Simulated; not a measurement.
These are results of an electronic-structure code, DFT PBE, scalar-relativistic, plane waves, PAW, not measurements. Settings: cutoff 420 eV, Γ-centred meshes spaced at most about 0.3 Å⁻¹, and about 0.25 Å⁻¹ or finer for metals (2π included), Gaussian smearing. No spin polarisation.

These are static total energies at zero pressure.

Question: Which of these relaxed structures of GeSe is the lowest in energy?
A.

```cif
data_structure
_symmetry_space_group_name_H-M 'P-3m1'
_symmetry_Int_Tables_number 164
_cell_length_a 4.6809
_cell_length_b 4.6809
_cell_length_c 6.0450
_cell_angle_alpha 90.000
_cell_angle_beta 90.000
_cell_angle_gamma 120.000
_cell_volume 114.71
loop_
_atom_site_label
_atom_site_type_symbol
_atom_site_symmetry_multiplicity
_atom_site_Wyckoff_symbol
_atom_site_fract_x
_atom_site_fract_y
_atom_site_fract_z
_atom_site_occupancy
Ge1 Ge 2 d 0.66667 0.33333 0.54250 1
Se1 Se 2 d 0.66667 0.33333 0.94298 1
```

B.

```cif
data_structure
_symmetry_space_group_name_H-M 'F-43m'
_symmetry_Int_Tables_number 216
_cell_length_a 6.3477
_cell_length_b 6.3477
_cell_length_c 6.3477
_cell_angle_alpha 90.000
_cell_angle_beta 90.000
_cell_angle_gamma 90.000
_cell_volume 255.76
loop_
_atom_site_label
_atom_site_type_symbol
_atom_site_symmetry_multiplicity
_atom_site_Wyckoff_symbol
_atom_site_fract_x
_atom_site_fract_y
_atom_site_fract_z
_atom_site_occupancy
Ge1 Ge 4 a 0.00000 0.00000 0.00000 1
Se1 Se 4 c 0.25000 0.25000 0.25000 1
```

C.

```cif
data_structure
_symmetry_space_group_name_H-M 'Pnma'
_symmetry_Int_Tables_number 62
_cell_length_a 11.1957
_cell_length_b 3.8795
_cell_length_c 4.5341
_cell_angle_alpha 90.000
_cell_angle_beta 90.000
_cell_angle_gamma 90.000
_cell_volume 196.93
loop_
_atom_site_label
_atom_site_type_symbol
_atom_site_symmetry_multiplicity
_atom_site_Wyckoff_symbol
_atom_site_fract_x
_atom_site_fract_y
_atom_site_fract_z
_atom_site_occupancy
Ge1 Ge 4 c 0.12668 0.25000 0.12071 1
Se1 Se 4 c 0.85256 0.25000 0.49930 1
```

D.

```cif
data_structure
_symmetry_space_group_name_H-M 'P-6m2'
_symmetry_Int_Tables_number 187
_cell_length_a 3.8013
_cell_length_b 3.8013
_cell_length_c 3.6710
_cell_angle_alpha 90.000
_cell_angle_beta 90.000
_cell_angle_gamma 120.000
_cell_volume 45.94
loop_
_atom_site_label
_atom_site_type_symbol
_atom_site_symmetry_multiplicity
_atom_site_Wyckoff_symbol
_atom_site_fract_x
_atom_site_fract_y
_atom_site_fract_z
_atom_site_occupancy
Ge1 Ge 1 a 0.00000 0.00000 0.00000 1
Se1 Se 1 f 0.66667 0.33333 0.50000 1
```

Answer: C. The next of these, D, lies 181 meV/atom higher. Forms: C GeS type, Pnma; D tungsten carbide type, P-6m2; B zinc blende type, F-43m; A P-3m1. Counting Se atoms around Ge (those within 1.25 times the shortest such distance or 1.15 times the sum of covalent radii; the shortest distance is added where it is long for a bond): C has Ge 3; D has Ge 6 from 2.9 Å; B has Ge 4; A has Ge 1. Origin: A, B and D, invented; C, reached from a cell as deposited in COD, among other starts.

Weakly bound directions are ill-defined at this level, which has no dispersion term (Pnma), and this can change margins and order among such cells. Cells relaxed within their symmetry can be saddle points. Some structure types and database cells were kept out of the candidates from the start, so a known form may be missing.
